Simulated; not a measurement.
Calculated ⁴¹K nuclear quadrupole resonance for K2Si3SnO9

Cell: a Materials Project structure (computed, not necessarily an observed phase), atoms as given.

```cif
data_K2Si3SnO9
_symmetry_space_group_name_H-M 'P6_3/m'
_symmetry_Int_Tables_number 176
_cell_length_a 6.9685
_cell_length_b 6.9685
_cell_length_c 10.1707
_cell_angle_alpha 90.000
_cell_angle_beta 90.000
_cell_angle_gamma 120.000
loop_
_atom_site_label
_atom_site_type_symbol
_atom_site_symmetry_multiplicity
_atom_site_Wyckoff_symbol
_atom_site_fract_x
_atom_site_fract_y
_atom_site_fract_z
K K 4 f 0.6667 0.3333 0.5568
Si Si 6 h 0.7459 0.1287 0.2500
Sn Sn 2 b 0.0000 0.0000 0.5000
O13 O 12 i 0.2367 0.9812 0.8864
O25 O 6 h 0.0861 0.5987 0.7500
```

One atom of each set is listed.

Computed with an electronic-structure code: DFT, r2SCAN, plane waves and PAW, scalar-relativistic, 500 eV cutoff, Γ-centred 4×4×3 k-points, Fermi–Dirac smearing 0.02 eV.

⁴¹K: I = 3/2, Q = 73.40 mb (year-2017 value). Static lattice, zero field.

Task: At which frequencies do the ⁴¹K NQR lines lie?

Result: For I = 3/2 there is one line, ν = (|C_Q|/2)(1 + η²/3)^½.

```
site  atoms  V_zz (10²¹ V/m²)  C_Q (MHz)     η  line frequencies (MHz)
   K      4              2.93       5.21  0.00                    2.60
```

Task: And for ³⁹K (I = 3/2, Q = 60.30 mb) on K?

Result: C_Q scales with Q to 4.28 MHz, with lines at 2.14 MHz.

An axis of threefold or higher order runs through K, so V_zz lies along it and η is zero.

At this cell the r2SCAN pressure is -5 GPa, so with r2SCAN the cell would shrink if it were relaxed. The entry's cell may itself be off. The largest force is 0.4 eV/Å, so the atoms aren't at the calculated equilibrium and relaxing them would move these values.

Time and hardware: a run of the calculation behind this (30 atoms in its input) took 57 s of wall time on one thread of AMD EPYC 7R13 (Zen 3). The command was `dft run input.yaml --threads 1 --pin off --max-ram 2560MiB --backend cpu --events-out ev --progress --plain --runs-dir out`. The host was shared, and the program was a development build.
